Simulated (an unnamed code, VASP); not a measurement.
# C (diamond): VASP beside the unnamed code

Aim: how closely do two programs agree when they are given the same cell, functional and k mesh? The cell is taken from a series of runs on this material, whose earlier steps may have relaxed, scaled, displaced or heated it; both programs get it as it stands.

Main program and level: unnamed code; plane waves, with VASP 6.6.1 beside it; B3LYP.

### Step 1. The structure

Symmetry: Fd-3m, No. 227, cubic system. Conventional cell: a = 3.554 Å, b = 3.554 Å, c = 3.554 Å, α = 90.00°, β = 90.00°, γ = 90.00°. Nearest to C lie 4 C at 1.54 Å.

### Step 2. VASP: single point, B3LYP

A single point takes one fixed geometry, so differences don't come from the geometry; what else differs is listed under the comparison.

Lines of VASP's logs that name or quote its potential files are left out.

The run reads the wave functions of an earlier VASP run, which isn't shown here.

Input file INCAR:

```
SYSTEM = C
PREC = Accurate
ENCUT = 520
EDIFF = 1E-06
NELM = 100
ISMEAR = -1
SIGMA = 0.01
LREAL = .FALSE.
ALGO = Normal
LHFCALC = .TRUE.
AEXX = 0.2
GGA = B3
AGGAX = 0.72
AGGAC = 0.81
ALDAC = 0.19
LASPH = .TRUE.
NBANDS = 10
PRECFOCK = Fast
LORBIT = 11
LWAVE = .FALSE.
LCHARG = .FALSE.
KPAR = 8
ISIF = 2
```

Input file POSCAR:

```
C
1.0
    0.0000000000      1.7769040476      1.7769040476
    1.7769040476      0.0000000000      1.7769040476
    1.7769040476      1.7769040476      0.0000000000
C
2
Direct
    0.0000000000      0.0000000000      0.0000000000
    0.2500000000      0.2500000000      0.2500000000
```

Input file KPOINTS:

```
Automatic mesh
0
Gamma
9 9 9
0 0 0
```

PAW data sets: C (PBE family, release 64).

On the command line:

```
mpirun -np 8 vasp_std
```

Numbers of over 12 decimals in the logs are rounded to 6 here.

The log of the run:

```text
[banner, memory and clock lines left out]
running    8 mpi-ranks, on    1 nodes
 distrk:  each k-point on    1 cores,    8 groups
 distr:  one band on    1 cores,    1 groups

 POSCAR found type information on POSCAR C
 POSCAR found :  1 types and       2 ions
|                                                                             |
|           W    W    AA    RRRRR   N    N  II  N    N   GGGG   !!!           |
|           W    W   A  A   R    R  NN   N  II  NN   N  G    G  !!!           |
|           W    W  A    A  R    R  N N  N  II  N N  N  G       !!!           |
|           W WW W  AAAAAA  RRRRR   N  N N  II  N  N N  G  GGG   !            |
|           WW  WW  A    A  R   R   N   NN  II  N   NN  G    G                |
|           W    W  A    A  R    R  N    N  II  N    N   GGGG   !!!           |
|                                                                             |
|     For optimal performance we recommend to set                             |
|       NCORE = 2 up to number-of-cores-per-socket                            |
|     NCORE specifies how many cores store one orbital (NPAR=cpu/NCORE).      |
|     This setting can greatly improve the performance of VASP for DFT.       |
|     The default, NCORE=1 might be grossly inefficient on modern             |
|     multi-core architectures or massively parallel machines. Do your        |
|     Unfortunately you need to use the default for GW and RPA                |
|     calculations (for HF NCORE is supported but not extensively tested      |
|     yet).                                                                   |
|                                                                             |

|                                                                             |
|               ----> ADVICE to this user running VASP <----                  |
|                                                                             |
|     You enforced a specific xc type in the INCAR file but a different       |
|     [... a line on the potential file left out ...]
|     I HOPE YOU KNOW WHAT YOU ARE DOING!                                     |
|                                                                             |

 LDA part: xc-table for (Slater(with rela. corr.)+VWN3), standard interpolation
 found WAVECAR, reading the header
 POSCAR, INCAR and KPOINTS ok, starting setup
 FFT: planning ... GRIDC
 FFT: planning ... GRID_SOFT
 FFT: planning ... GRID
 reading WAVECAR
 the WAVECAR file was read successfully
 initial charge from wavefunction
 entering main loop
       N       E                     dE             d eps       ncg     rms          rms(c)
DAV:   1    -0.201390561963E+02   -0.20139E+02   -0.24236E-01   704   0.346E+00    0.365E-01
DAV:   2    -0.201406867733E+02   -0.16306E-02   -0.89904E-03   744   0.893E-01    0.267E-01
DAV:   3    -0.201394458542E+02    0.12409E-02   -0.61242E-04   746   0.191E-01    0.145E-01
DAV:   4    -0.201391137755E+02    0.33208E-03   -0.31578E-04   756   0.135E-01    0.767E-02
DAV:   5    -0.201390384019E+02    0.75374E-04   -0.88646E-05   756   0.715E-02    0.420E-02
DAV:   6    -0.201390214738E+02    0.16928E-04   -0.20602E-05   770   0.338E-02    0.240E-02
DAV:   7    -0.201390176966E+02    0.37772E-05   -0.47718E-06   726   0.161E-02    0.141E-02
DAV:   8    -0.201390168973E+02    0.79927E-06   -0.11352E-06   416   0.804E-03
   1 F= -.20139017E+02 E0= -.20139017E+02  d E =-.676983E-18
```

From OUTCAR (step 2):

```text
ion  position               nearest neighbor table
   1  0.000  0.000  0.000-   2 1.54   2 1.54   2 1.54   2 1.54
   2  0.250  0.250  0.250-   1 1.54   1 1.54   1 1.54   1 1.54

  LATTYP: Found a face centered cubic cell.
 ALAT       =     3.5538080952

 Subroutine GETGRP returns: Found 48 space group operations
 (whereof 24 operations were pure point group operations)

The static configuration has the point symmetry T_d .
 The point group associated with its full space group is O_h .

 Found     35 irreducible k-points:

   k-points           NKPTS =     35   k-points in BZ     NKDIM =    729   number of bands    NBANDS=     10

   dimension x,y,z NGX =    20 NGY =   20 NGZ =   20
   dimension x,y,z NGXF=    40 NGYF=   40 NGZF=   40

   ENCUT  =  520.0 eV  38.22 Ry    6.18 a.u.   4.67  4.67  4.67*2*pi/ulx,y,z

   NELECT =       8.0000    total number of electrons

 k-points in reciprocal lattice and weights: Automatic mesh
   0.00000000  0.00000000  0.00000000       0.001
   0.11111111  0.00000000  0.00000000       0.011
   0.22222222  0.00000000  0.00000000       0.011
   0.33333333  0.00000000  0.00000000       0.011
   0.44444444  0.00000000  0.00000000       0.011
   0.11111111  0.11111111  0.00000000       0.008
   0.22222222  0.11111111  0.00000000       0.033
   0.33333333  0.11111111  0.00000000       0.033
   0.44444444  0.11111111  0.00000000       0.033
[...]
-0.33333333  0.44444444  0.11111111       0.033
  -0.33333333  0.44444444  0.22222222       0.033

  exchange ACFDT corr.  =         0.00000000  see jH, gK, PRB 81, 115126

 average (electrostatic) potential at core
       1 -41.6093       2 -41.6093

 E-fermi :   9.5195

 k-point     1 :       0.0000    0.0000    0.0000
  band No.  band energies     occupation
      1     -13.8599      2.00000
      2       9.1627      2.00000
      3       9.1627      2.00000
      4       9.1627      2.00000
      5      16.6460      0.00000
      6      16.6460      0.00000
      7      16.6460      0.00000
      8      25.0723      0.00000
      9      30.9846      0.00000
    ...

 k-point     2 :       0.1111    0.0000    0.0000
  band No.  band energies     occupation
      1     -13.4959      2.00000
      2       7.0772      2.00000
      3       8.6070      2.00000
      4       8.6070      2.00000
      5      17.3870      0.00000
      6      17.3870      0.00000
      7      17.7759      0.00000
      8      25.3612      0.00000
      9      31.5434      0.00000
    ...

 k-point     3 :       0.2222    0.0000    0.0000
  band No.  band energies     occupation
      1     -12.4126      2.00000
      2       3.1639      2.00000
      3       7.5568      2.00000
      4       7.5568      2.00000
      5      18.7235      0.00000
      6      18.7235      0.00000
      7      19.1463      0.00000
      8      26.1379      0.00000
      9      32.3670      0.00000
    ...

  Total        0.4427083      0.4427083      0.4427083     -0.0000000     -0.0000000      0.0000000
  in kB       63.2129862     63.2129862     63.2129862     -0.0000000     -0.0000000      0.0000000
  external PRESSURE =      63.2129862 kB  Pullay stress =       0.0000000 kB

  energy-cutoff  :      520.00
  volume of cell :       11.22
      direct lattice vectors                 reciprocal lattice vectors
     0.000000000  1.776904048  1.776904048    -0.281388295  0.281388295  0.281388295
     1.776904048  0.000000000  1.776904048     0.281388295 -0.281388295  0.281388295
     1.776904048  1.776904048  0.000000000     0.281388295  0.281388295 -0.281388295

 POSITION                                       TOTAL-FORCE (eV/Angst)
 -----------------------------------------------------------------------------------
      0.00000      0.00000      0.00000         0.000000      0.000000      0.000000
      0.88845      0.88845      0.88845        -0.000000     -0.000000     -0.000000
 -----------------------------------------------------------------------------------
    total drift:                               -0.000000     -0.000000     -0.000000

  FREE ENERGIE OF THE ION-ELECTRON SYSTEM (eV)
  ---------------------------------------------------
  free  energy   TOTEN  =       -20.1390168973 eV

  energy  without entropy=      -20.1390168973  energy(sigma->0) =      -20.13901690

 total charge
# of ion       s       p       d       tot
------------------------------------------
    1        0.832   1.772   0.000   2.605
    2        0.832   1.772   0.000   2.605
--------------------------------------------------
tot          1.665   3.544   0.000   5.209

[... 3 further parts left out ...]
```

The run ends at a pressure of 6.32 GPa.

### Step 3. The unnamed code: single point, B3LYP

The unnamed code runs on its default PAW (the set named soft_2) files.

The same cell, functional (in two slightly different forms), mesh and smearing now go to the unnamed code.

Input file input.yaml:

```yaml
crystal:
  lattice:
    - [0.0, 1.7769040476, 1.7769040476]
    - [1.7769040476, 0.0, 1.7769040476]
    - [1.7769040476, 1.7769040476, 0.0]
  atoms:
    - { symbol: C, position: [0.0, 0.0, 0.0] }
    - { symbol: C, position: [0.25, 0.25, 0.25] }
basis:
  ecutwfc: 420
  xc_grid: 2
hamiltonian:
  xc: b3lyp
kpoints:
  mp_grid: { grid: [9, 9, 9] }
scf:
  occupations: { method: fermi_dirac, width: 0.01 }
  max_iter: 150
output:
  forces: true
  stress: true
checkpoint:
  write: "../C.b3lyp.run"
  compress: false
  write_wavefunctions: false
  write_every: 100000
```

On the command line:

```
dft run input.yaml --threads 8 --pin off --max-ram 13189MiB --backend cpu --events-out ev --progress --plain --runs-dir out
```

The log of the run:

```text
Warning: output.stress: scf.convergence.dr2_threshold = 1e-7 eV (the SCF's general default) is looser than the 2e-10 eV advised for a printed stress (1e-10 eV for each atom of the cell: 2). What an SCF threshold leaves in a stress goes as its square root, and in the free energy as the threshold itself, and one threshold admits the most on a small cell: [figures from the program's tests cut] Set scf.convergence.dr2_threshold to 2e-10 eV or tighter. The threshold is an SCF's pass mark: one that does not reach it within its budget of iterations ends unconverged, or closes short of it on a stop that the run arms, and scf.convergence.dr2_threshold's page says what that costs each kind of run
Warning: output.stress: scf.exx.energy_threshold = 1e-6 eV is looser than the 2e-8 eV advised for a stress under a hybrid functional (1e-8 eV for each atom of the cell: 2). Every SCF of the exchange loop can meet its threshold on dr2 while the loop round them stops early: no threshold on dr2 bounds what that leaves in the stress. Set scf.exx.energy_threshold to 2e-8 eV or tighter. The threshold is the loop's pass mark: a loop that does not reach it within its budget of cycles ends unconverged, and scf.exx.energy_threshold's page has the law
Engine: dft, x86_64-unknown-linux-gnu
Pseudopotentials: kind: paw
Pseudopotential: C, paw, valence charge 4, recommended cutoff 420 eV (normal), C.paw
Functional definition: B3LYP
  parameter a0 = 0.2
  parameter ax = 0.72
  parameter ac = 0.81
  exchange = (1 - a0 - ax)*slater_x + ax*b88_x + a0*exact_x
  correlation = (1 - ac)*vwn_rpa_c + ac*lyp_c
Crystal: 2 atoms, lattice volume = 11.221 Å³
Basis set: ecut = 420 eV, 229 PW (Γ), exchange–correlation on 36×36×36 points (8 copies of the dense FFT grid, shifted against one another)
Bands: 8, of which v1, the nominal top of the filled ones, is band 4 counted from 1 (3 counted from 0)
Symmetry: 48 space group operations
Space group: Fd-3m (ITA 227), of the structure as read, at distance tolerance 2.2e-5 Å
k-points: 35 of 729
Non-local potential: C, projectors of the file, l = 0: 2, l = 1: 2, l = 2: 1
PAW form: soft (Blöchl's): semilocal exchange-correlation on the pseudo side does not see the compensation charge
PAW frozen core: C, regenerated for the run's functional, and the local potential with it (the file was generated under x = pbe(κ = 0.804, μ = 0.219515), c = pbe(β = 0.066725))
PAW one-centre angular grid: C, 110 points (default); XC on 64 Gauss nodes
Initial density: superposition of atomic densities (neutral atoms: chi_scale 0, normalization atom), corrected by the library's trained network
Initial wavefunctions: pseudopotential atomic-orbital guess
Functional: x = 0.1 slater + 0.9 b88, c = 0.19 vwn_rpa + 0.81 lyp, warm-up for x = 0.08 slater + 0.72 b88 + 0.2 exact, c = 0.19 vwn_rpa + 0.81 lyp
SCF iter   1: F=—  HF=-503.399944 eV  |F-HF|=—  |Δ(HF+E_count)|=         —  Δρ=1.65e-2  dr2=2.04e-2  ethr=1.77e-3  ⟨swp⟩=5.0  Hψ=1197  notcnv=0
preconditioner: auto → none  [insulator: Δε(μ)=4.542 eV  Ē_g=19.772 eV  σ=0.010 eV  W_gap=1.00  n_scr=0 (ndim 8)  ℏωp=31.4 eV  f_vac=0.000  D(μ)=0.00/eV (n_scr^D=0)]
SCF iter   2: F=—  HF=-503.391874 eV  |F-HF|=—  |Δ(HF+E_count)|=   8.07e-3  Δρ=6.45e-3  dr2=3.13e-3  ethr=2.56e-4  ⟨swp⟩=2.7  Hψ=583  notcnv=0
iter 3 solved again at ethr=1.07e-8 eV; its pass at ethr=3.91e-5 eV (dr2=8.54e-7 eV) is discarded
SCF iter   3: F=-503.390476 eV  HF=-503.390474 eV  |F-HF|=1.96e-6  |Δ(HF+E_count)|=   1.40e-3  Δρ=1.79e-4  dr2=9.26e-7  ethr=1.07e-8  ⟨swp⟩=3.9  Hψ=1335  notcnv=0
SCF 1 stopped early in 3 iterations: F = -503.390476 eV  dr2 = 9.26e-7
  greatest PAW one-centre occupation: 0.643 electrons in one spin orbital (limit 2), on the C atom at site 1 (counted from 0), in its partial waves of l = 0
Initial density: handed on by an earlier stage of this run
Initial wavefunctions: those handed on with the density
Functional: x = 0.08 slater + 0.72 b88 + 0.2 exact, c = 0.19 vwn_rpa + 0.81 lyp
Frozen-core exchange: fock
SCF iter   1: F=—  HF=-503.829079 eV  |F-HF|=—  |Δ(HF+E_count)|=         —  Δρ=8.36e-3  dr2=3.14e-3  ethr=1.16e-7  ⟨swp⟩=6.3  Hψ=1515  notcnv=0
preconditioner: auto → none  [insulator: Δε(μ)=5.970 eV  Ē_g=22.509 eV  σ=0.010 eV  W_gap=1.00  n_scr=0 (ndim 8)  ℏωp=31.4 eV  f_vac=0.000  D(μ)=0.00/eV (n_scr^D=0)]
SCF iter   2: F=—  HF=-503.827942 eV  |F-HF|=—  |Δ(HF+E_count)|=   1.14e-3  Δρ=3.02e-3  dr2=3.68e-4  ethr=1.16e-7  ⟨swp⟩=4.0  Hψ=983  notcnv=0
SCF iter   3: F=—  HF=-503.829238 eV  |F-HF|=—  |Δ(HF+E_count)|=   1.30e-3  Δρ=4.97e-4  dr2=9.09e-6  ethr=1.16e-7  ⟨swp⟩=4.0  Hψ=886  notcnv=0
SCF iter   4: F=-503.829237 eV  HF=-503.829237 eV  |F-HF|=2.17e-8  |Δ(HF+E_count)|=   1.05e-6  Δρ=3.26e-5  dr2=6.76e-7  ethr=9.62e-8  ⟨swp⟩=2.0  Hψ=421  notcnv=0
SCF 2 stopped early in 4 iterations: F = -503.829237 eV  dr2 = 6.76e-7
  greatest PAW one-centre occupation: 0.646 electrons in one spin orbital (limit 2), on the C atom at site 1 (counted from 0), in its partial waves of l = 0
hybrid outer 1: dexx = +1.429e-3 eV, tail = 6.44e-6 eV
Frozen-core exchange: fock
SCF iter   1: F=—  HF=-503.829273 eV  |F-HF|=—  |Δ(HF+E_count)|=         —  Δρ=7.78e-5  dr2=2.35e-7  ethr=4.03e-7  ⟨swp⟩=3.3  Hψ=680  notcnv=0
preconditioner: auto → none  [insulator: Δε(μ)=6.023 eV  Ē_g=22.515 eV  σ=0.010 eV  W_gap=1.00  n_scr=0 (ndim 8)  ℏωp=31.4 eV  f_vac=0.000  D(μ)=0.00/eV (n_scr^D=0)]
SCF iter   2: F=-503.829273 eV  HF=-503.829273 eV  |F-HF|=4.00e-9  |Δ(HF+E_count)|=   2.94e-8  Δρ=1.10e-5  dr2=5.47e-9  ethr=2.65e-9  ⟨swp⟩=3.0  Hψ=517  notcnv=0
SCF 3 converged in 2 iterations: F = -503.829273 eV  dr2 = 5.47e-9
  Residual-converged pass: ⟨swp⟩=3.0  Hψ=547  notcnv=0  max |occ|·‖R‖ = 2.4e-6 eV (tolerance 2.4e-6 eV)  dr2=5.48e-9  dr2_onsite=4.68e-10  max |Δocc| = 0.0e0
hybrid outer 2: dexx = +9.307e-8 eV, tail = 1.40e-8 eV, Δε = 1.41e-3 eV (about 7.24e-5 eV left of the loop's levels)
hybrid SCF converged: 2 outer / 6 inner (+3 warm-up), last move |dexx| = 9.31e-8 eV, tail = 1.40e-8 eV
Stability not checked: this state was not tested for a lower state beside it, because the functional holds exact exchange (a hybrid, or Hartree-Fock), whose exchange loop this test does not read (fock_operator; see scf.lower_state_search)
Free energy (F): -503.829273 eV
Frozen-core exchange: fock
Harris-Foulkes:  -503.829273 eV  (|F-HF|=4.00e-9)
Internal energy: -503.829273 eV  (E = F + TS)
E sigma→0 (E₀):  -503.829273 eV
Fermi energy:    15.804807 eV
--- Per-component energies (eV) ---
  E_band       = 25.391549
  E_kinetic    = 186.461920
  E_local      = -124.157978  (includes V_loc(G=0)·N_el)
  E_nonlocal   = 54.425183
  E_hartree    = 27.422456
  E_xc         = -79.471862
  E_vxc        = -98.074716  (∫ρ·V_xc dr)
  E_exx        = -17.400193  (= α·E_x^exact, valence–valence)
  E_paw        = -201.865884  (= ΣΔE_a)
  E_vpaw       = -13.307535  (= ΣTr[D̂ρ^β])
  E_aug_tail   = 0.000018  (compensation charges beyond the density's cutoff)
  E_ewald      = -349.227555
  E_core_change = -0.015378  (= ΣΔE_core)
  E_smearing   = -0.000000  (= −TS)
  E_closure    = 0.000001  (closes the sum)
  Σ components = -503.829273   (vs F -503.829273, Δ=0.00e0)
--- Forces (eV/Å), atoms counted from 1 ---
  atom   1  C     -0.00000000     0.00000000     0.00000000
  atom   2  C     -0.00000000     0.00000000     0.00000000
  max |Σ_I F_I| component: 2.04e-16 eV/Å
--- Stress (GPa, compression-positive) ---
        5.327684      -0.000000       0.000000
        0.000000       5.327684       0.000000
        0.000000      -0.000000       5.327684
  P = ⅓ Tr σ = 5.3277 GPa (53.277 kbar)
--- Band table (eV; the first three rows and the last of 35) ---
  k-point 0: bands = ["-10.2391", "12.7964", "12.7964", "12.7964", "20.2582", "20.2582"]
  k-point 1: bands = ["-9.8754", "10.7029", "12.2378", "12.2378", "21.0010", "21.0010"]
  k-point 2: bands = ["-8.7927", "6.7854", "11.1820", "11.1820", "22.3406", "22.3406"]
  k-point 34: bands = ["-1.4710", "0.8949", "3.6261", "5.0165", "24.8887", "24.9892"]
  guard bands above this table: 2 of the run's 8 bands. The solve was not asked for them (output.publish_guard_bands: true or output.eigenvalues: true publishes all)
```

It took 4.5 s on 8 threads of AMD EPYC 7R43 (Zen 3), shared host.

The run ends at a pressure of 5.33 GPa.

### Step 4. Differences

Known differences besides the potentials themselves: exact exchange at q = 0 is treated differently, which shows on coarse meshes; VASP keeps PBE cores, the unnamed code makes them for the functional; the cutoff is 420 eV in the unnamed code and 520 eV in VASP; VASP's log shows a relativistic correction to its local exchange, the unnamed code's none; VASP takes a coarser grid for exact exchange (PRECFOCK = Fast). Total energies have different zeros and are not compared.

Compared:

| quantity | unnamed code | VASP | difference |
| --- | --- | --- | --- |
| pressure (GPa) | 5.33 | 6.32 | -0.99 |
| gap on the k mesh (eV) | 6.024 | 6.038 | -0.015 |

A gap on the mesh is an upper bound, since the band edges may lie between its points.

### Step 5. Results

| Quantity | Value |
| --- | --- |
| difference in gap on the k mesh (single point, B3LYP) | -0.015 eV |
| difference in pressure (single point, B3LYP) | -0.99 GPa |

In words: The difference in pressure is -0.99 GPa (single point, B3LYP), at about the 1 GPa picked in this series as the mark of a large difference. Such differences can come from data sets, numerical settings and the points named under the comparisons, not from the functional's error against experiment.

[Lines on the potential files, build, host, timing and source positions are cut from VASP's logs without a mark.]

[Logs are printed without paths, hosts, clocks, repeated set-up lines and the standing remarks that a program may print on its own settings, such as how far it seeks lower states.]

[Hosts, paths, dates, database ids (printed as entryN), source tags and the programs' standing remarks are cut or masked in the printed files.]

[VASP runs that did not converge can be left out without a line of their own.]
